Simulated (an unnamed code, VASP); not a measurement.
## One calculation of LiO, two programs

The input INCAR:

```
PREC = Accurate ; ENCUT = 520
EDIFF = 1E-7 ; ISMEAR = 0
SIGMA = 0.1 ; LREAL = False
LASPH = True ; NELM = 100
ALGO = Normal ; ISIF = 2
LWAVE = False ; LCHARG = False
GGA = PE ; NBANDS = 28
```

File KPOINTS:

```
regular mesh
0
Gamma
  6 6 2
```

File POSCAR:

```
LiO
1.0
    3.1026340000      0.0000000000      0.0000000000
   -1.5513170000      2.6869600000      0.0000000000
    0.0000000000      0.0000000000      7.5699300000
Li O
4 4
Direct
    0.0000000000      0.0000000000      0.0000000000
    0.0000000000      0.0000000000      0.5000000000
    0.3333330000      0.6666670000      0.2500000000
    0.6666670000      0.3333330000      0.7500000000
    0.3333330000      0.6666670000      0.6485690000
    0.6666670000      0.3333330000      0.1485690000
    0.6666670000      0.3333330000      0.3514310000
    0.3333330000      0.6666670000      0.8514310000
```

Input for the unnamed code:

```yaml
crystal:
  lattice:
    - [3.102634, 0.0, 0.0]
    - [-1.551317, 2.68696, 0.0]
    - [0.0, 0.0, 7.56993]
  atoms:
    - { symbol: Li, position: [0.0, 0.0, 0.0] }
    - { symbol: Li, position: [0.0, 0.0, 0.5] }
    - { symbol: Li, position: [0.333333, 0.666667, 0.25] }
    - { symbol: Li, position: [0.666667, 0.333333, 0.75] }
    - { symbol: O, position: [0.333333, 0.666667, 0.648569] }
    - { symbol: O, position: [0.666667, 0.333333, 0.148569] }
    - { symbol: O, position: [0.666667, 0.333333, 0.351431] }
    - { symbol: O, position: [0.333333, 0.666667, 0.851431] }
basis:
  ecutwfc: 420
kpoints:
  mp_grid: { grid: [6, 6, 2] }
hamiltonian:
  xc: pbe
scf:
  occupations: { method: gaussian, width: 0.1 }
output:
  forces: true
  stress: true
  eigenvalues: true
```

The cell comes from a database or a generator and needn't be the stable form of this composition.

Alike in both runs: task single point; functional PBE; k mesh 6 × 6 × 2; occupations gaussian, width 0.1 eV; no spin polarisation.

|  | VASP | unnamed code |
| --- | --- | --- |
| version | VASP 6.6.1 | unnamed code |
| potentials or method | VASP PAW PBE potentials, release 64 (Li_sv, O) | scalar-relativistic, plane waves, PAW |
| plane-wave cutoff (eV) | 520 | 420 |
| valence electrons in the cell | 36 | 36 |

```csv
,VASP,unnamed code,unnamed code less VASP
gap on the k mesh at the Fermi level (eV),2.16,2.18,+0.025
least direct gap on the mesh (eV),2.16,2.19,+0.026
rms of the force components (eV/Å),0.082,0.023,-0.0590
```

Atom by atom the forces differ by 0.059 eV/Å (rms over components). The unnamed code warned: «structure_snapped_to_symmetry».

 A k mesh can miss the band edges. Expect the measured gap to be larger: semilocal functionals such as PBE lack the derivative discontinuity.
